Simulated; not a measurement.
# Charge transition levels of the Mg on the In site in InP, term by term

Method: DFT LDA, scalar-relativistic, plane waves, PAW. (420 eV cutoff, 2×2×2 k-mesh, shifted by half a step, Gaussian smearing of 0.01 eV, collinear spin in charge 0 alone)

Host crystal, relaxed:

```
In P
1.0
     0.00000    2.91402    2.91402
     2.91402    0.00000    2.91402
     2.91402    2.91402    0.00000
In P
1 1
Direct
  0.00000 0.00000 0.00000
  0.75000 0.75000 0.75000
```

The Mg on the In site was set at (0.000, 0.000, 0.000) of the host cell, in a supercell of 32 sites (792 Å³), relaxed at fixed cell in each charge q, from a start with the atoms near it displaced at random. The host's Kohn–Sham gap is 0.57 eV and its static dielectric constant 14.3 (mean). For each charge: the supercell's free energy over the neutral one with q electrons exchanged at the valence band top, F(q) − F(0) + qE_v; the image-charge term; and the term that aligns the potential far from the defect with the host's.

```csv
q,F(q) − F(0) + qE_v (eV),image charge (eV),alignment (eV)
0,0.000,0.000,0.000
-1,-0.674,0.157,0.203
```

Add the terms and find the levels between neighbouring charges, ε(q/q′) = [A(q′) − A(q)]/(q − q′), with and without the two corrections.

A(q): 0.000 eV for 0, -0.314 eV for -1.
| level | corrected (eV over E_v) | uncorrected (eV) |
| --- | --- | --- |
| (0/-1) | -0.31 | -0.67 |

As a check, a point charge in a simple cubic cell of this volume has q²αe²/(2εL) = 0.154 q² eV (e² = 14.40 eV Å, α = 2.837, L = 9.25 Å); the shape of the real cell can change it somewhat. The term grows as q², so it pushes donor levels down and acceptor levels up. The program doubts the alignment for q = -1, so levels beside it are uncertain by about that term.

Which of these charges is lowest with the Fermi level at the valence band top, at mid-gap and at the conduction band bottom?

The line A(q) + qE_F that lies lowest gives the charge: -1 at E_F = 0.00 eV, -1 at E_F = 0.29 eV, -1 at E_F = 0.57 eV. (0/-1) falls outside this Kohn–Sham gap, so the change of charge isn't reached within it; the real gap is usually wider and may hold a localised level, while a level that comes from a carrier in the host's bands only marks the band edge and moves with it. In charge 0 the cell has partly filled levels, from a carrier spread over the host's bands, a defect level that the small cell broadens into a band, or a degenerate defect level, so the levels beside it are doubtful. In charge 0 the extra carrier may sit in the host's bands, sampled away from their edge; a term of -0.31 eV would put the level beside it at that edge (it also undoes corrections that don't apply to a spread carrier) and isn't included above. Charges beyond those computed could lie lower near the band edges.

Cost: 3 runs of about 20 core-minutes in all, on Arm Neoverse V2 (shared hosts).